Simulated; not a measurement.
The system is NaCl3.

```xyz
8
Lattice="5.5270 0.0000 0.0000 0.0000 5.5270 0.0000 0.0000 0.0000 5.5270" Properties=species:S:1:pos:R:3 pbc="T T T"
Cl    1.3818    2.7635    0.0000
Cl    0.0000    4.1453    2.7635
Cl    2.7635    0.0000    1.3818
Cl    4.1453    2.7635    0.0000
Cl    0.0000    1.3818    2.7635
Cl    2.7635    0.0000    4.1453
Na    0.0000    0.0000    0.0000
Na    2.7635    2.7635    2.7635
```

The cell comes from a database or a generator and needn't be the stable form of this composition.

```yaml
Program: an electronic-structure code
Task: single point
Functional: PBE
Potentials_or_basis: built-in PAW
Cutoff: "420 eV (not typed: the program's choice for these potentials)"
k_mesh: 5 × 5 × 5
Occupations: fermi-dirac, width 0.05 eV
Spin: no spin polarisation
```

On this cell: pressure 0.0 GPa; largest force zero by symmetry; band gap on the k mesh none (metal or under the smearing width).

The same run follows on a disturbed copy (atoms moved at random, drawn with an rms of 0.05 Å):

```
CELL_PARAMETERS angstrom
5.52700 0.00000 0.00000
0.00000 5.52700 0.00000
0.00000 0.00000 5.52700
ATOMIC_POSITIONS crystal
Cl 0.24289 0.50669 0.00092
Cl 0.99122 0.74600 0.49917
Cl 0.50227 0.00380 0.24993
Cl 0.75448 0.50296 0.00639
Cl 0.99726 0.24696 0.49867
Cl 0.50126 0.00013 0.75208
Na 0.00046 0.00069 0.99553
Na 0.49666 0.49588 0.50174
```

Question: What changes?

Answer: The energy (extrapolated to zero smearing) moves by +1.1 meV/atom; pressure 0.1 GPa; largest force 0.127 eV/Å; band gap on the k mesh none (metal or under the smearing width).

Forces in eV/Å, atoms in the order of the input:
```
Cl   0.028 -0.066  0.009
Cl   0.118  0.033  0.034
Cl  -0.079 -0.029 -0.010
Cl  -0.031 -0.013 -0.102
Cl   0.020  0.003  0.044
Cl  -0.051  0.041  0.008
Na   0.004  0.013  0.011
Na  -0.009  0.018  0.006
```

Stress tensor (GPa, compression positive):
```
 0.11 -0.02  0.05
-0.02  0.00 -0.03
 0.05 -0.03  0.16
```

Of two timed runs behind this (PBE single point; inputs of 8 atoms), the shorter needed 0.8 s of wall time and the longer 7.2 s, on 4 threads of Intel Xeon 6975P-C (Granite Rapids). Launch command: `dft run input.yaml --threads 4 --pin off --max-ram 10240MiB --backend cpu --events-out ev --progress --plain --runs-dir out`. The hosts were shared, and the program was a development build.
